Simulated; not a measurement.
# AlIr: the effect of functional

The system is AlIr.

```
Ir Al
1.0
     2.97446    0.00000    0.00000
     0.00000    2.97446    0.00000
     0.00000    0.00000    2.97446
Ir Al
1 1
Direct
  0.50000 0.50000 0.50000
  0.00000 0.00000 0.00000
```

The cell comes from a database or a generator and needn't be the stable form of this composition.

The cell isn't the ideal one: volume scaled by 0.98.

Alike in all runs:

- Program: an electronic-structure code
- Task: single point
- Potentials or basis: all-electron LAPW, scalar-relativistic
- Basis error allowed: 0.001 eV/atom
- k mesh: 9 × 9 × 9
- Occupations: fermi-dirac, width 0.05 eV
- Spin: no spin polarisation

```csv
functional,cutoff,pressure (GPa)
LDA,252 eV (chosen from the basis error),-1.6
PBEsol,251 eV (chosen from the basis error),3.6
r2SCAN,251 eV (chosen from the basis error),?
```

Q: What does the run with functional r2SCAN give?

A: Pressure 4.8 GPa.

Wall time of the runs with 2 atoms in the input: PBEsol single point, 7.7 s; LDA single point, 8.2 s; r2SCAN single point, 18 s. They ran on one thread of Intel Xeon at 2.7 GHz. Each time covers all that its run computed. The hosts were shared, so the times are rough. The program was a development build.
